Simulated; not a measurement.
## HgBr (Kuzminite) under changes of volume

One of the cells (30.185 Å³/atom); the others are scaled copies at fixed shape and fractional positions:

```
Hg Br
1.0
    -2.33000    2.33000    5.56000
     2.33000   -2.33000    5.56000
     2.33000    2.33000   -5.56000
Hg Br
2 2
Cartesian
  0.0000 0.0000 9.8301
  0.0000 0.0000 1.2899
  0.0000 0.0000 7.2614
  0.0000 0.0000 3.8586
```

```yaml
Program: an electronic-structure code
Functional: r2SCAN
Potentials_or_basis: all-electron LAPW, scalar-relativistic
Cutoff: 299 eV (chosen from the basis error)
Basis_error_allowed: 0.002 eV/atom
k_mesh: 8 × 8 × 8
Occupations: fermi-dirac, width 0.05 eV
Spin: no spin polarisation
```

```csv
volume (Å³/atom),energy over the lowest point (meV/atom),pressure (GPa),gap on the mesh (eV),largest force (eV/Å)
28.374,30.00,4.1,2.47,0.311
28.977,16.71,3.0,2.43,0.177
29.581,?,?,?,?
30.185,2.17,1.0,2.33,0.078
30.788,0.00,0.2,2.29,0.162
31.392,0.74,-0.5,2.24,0.256
31.996,4.03,-1.2,2.19,0.342
```

**Question.** What does the run at 29.581 Å³/atom give?

**Answer.** Energy over the lowest point 7.58 meV/atom; pressure 1.9 GPa; gap on the mesh 2.38 eV; largest force 0.054 eV/Å.

Worked out: A Birch-Murnaghan fit of order 3 (a polynomial in V^(-2/3)) to the other rows has its minimum at 30.93 Å³/atom with B0 = V·E''(V) = 38 GPa and B' = 5.3 at fixed shape and positions, which overstates the stiffness. It gives 7.59 meV/atom at 29.581 Å³/atom, against the run's 7.58, and -dE/dV = 1.9 GPa, against 1.9. A straight line through the other rows of the gap, of slope -2.33 eV per unit of ln V, gives 2.38 eV, against the run's 2.38.

Energies are extrapolated to zero smearing.

Caveats: spin-orbit coupling is left out, which moves the levels of the heavy elements.

A mesh can miss the band edges.

Time and hardware: 7 timed runs behind this (r2SCAN single point; inputs of 4 atoms) took 63 to 73 s of wall time each (median 68 s), on 2 threads of Intel Xeon Platinum 8375C (Ice Lake). Launch command: `dft run input.yaml --threads 2 --pin off --max-ram 6144MiB --backend cpu --events-out ev --progress --plain --runs-dir out`. The hosts were shared with other jobs. The program was a development build.
